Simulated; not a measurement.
**Equation of state of CaGaSnH and its gap**

A database entry relaxed whole under r2SCAN (P3m1):

```
Ca Ga Sn H
1.0
     4.35244    0.00000    0.00000
    -2.17622    3.76933    0.00000
     0.00000    0.00000    4.94331
Ca Ga Sn H
1 1 1 1
Direct
  0.33333 0.66667 0.00193
  0.00000 0.00000 0.61536
  0.66667 0.33333 0.45093
  0.00000 0.00000 0.95869
```

The cell was scaled uniformly, its shape held, and the atoms relaxed at each volume with plane-wave PAW DFT (r2SCAN, 500 eV, 6×6×6 Γ-centred mesh, fermi-dirac occupations of width 0.020 eV; no spin, no spin-orbit coupling). One row is withheld.

```
volume (Å³/atom)  energy over the lowest (meV/atom)  pressure (GPa)  gap over mesh and path (eV)
          19.058                               12.7            3.53                        0.358
          19.464                                5.4            2.23                        0.415
          19.869                                  ?               ?                            ?
          20.275                                0.0            0.00                        0.520
          20.680                                1.2           -0.96                        0.560
          21.086                                4.8           -1.82                        0.605
          21.491                               10.3           -2.59                        0.601
```

Problem. Fit the pressures of the other rows to the third-order Birch-Murnaghan form.

Solution. With f = [(V₀/V)^(2/3) − 1]/2 and P = 3B₀f(1 + 2f)^(5/2)[1 + 3(B₀′ − 4)f/2], least squares gives V₀ = 20.27 Å³ an atom, B₀ = 50.2 GPa and B₀′ = 4.2; the rows miss the fit by less than 0.01 GPa. The slope of the energies differs from these pressures by less than 0.05 GPa.

Problem. How does the gap move with volume?

Solution. It runs from 0.36 eV at the smallest volume to 0.60 eV at the largest, not along one parabola: a band edge changes its place in the zone on the way, so no one slope is given.

Problem. What does the withheld row hold?

Solution. The fit gives 1.06 GPa at 19.869 Å³; the run gave 1.06 GPa and 1.3 meV an atom. Its gap is 0.468 eV.

Caveats: the shape of the cell was held, so B₀ is an upper bound where the axes differ in stiffness; 0 K, fixed nuclei; the symmetry was kept, and this need not be the phase that is stable at 0 K; one mesh for all volumes; no spin-orbit coupling, which narrows gaps of heavier elements; pressure is positive in compression.

Timing: 8 timed runs behind this (inputs of 4 atoms) needed 31 to 68 s of wall time each (median 55 s), on 2 threads of Arm Neoverse V2. Launch command: `dft run input.yaml --threads 2 --pin off --max-ram 5632MiB --backend cpu --events-out ev --progress --plain --runs-dir out`. The hosts were shared with other jobs. The program was a development build.
